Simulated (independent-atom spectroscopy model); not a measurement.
## RuF₃: electron backscattering and penetration

Material: RuF₃, density 5.359 g/cm³ (from a cell in the Crystallography Open Database). Simulated by single-scattering Monte Carlo in a thick homogeneous target (6000 tracks per energy, so values carry statistical noise): Dirac partial-wave elastic cross sections of free atoms and continuous slowing down by the Joy-Luo formula, without straggling or secondary electrons. Tracks are followed down to 3 % of the beam energy or 100 eV, whichever is larger.

Beam tilt 30° from the normal.

```tsv
beam (keV)	backscatter coefficient	mean exit energy / beam energy	depth holding 99 % of tracks (nm)	median deposition depth (nm)	radius holding 90 % of exits (nm)
2	0.30	0.68	45	13	24
3	0.31	0.69	81	24	43
7	0.33	0.70	300	90	170
```

Run: 0.27 s of CPU time on 1 thread of Intel(R) Xeon(R) Processor @ 2.60GHz (shared host), peak memory 0.87 GiB.
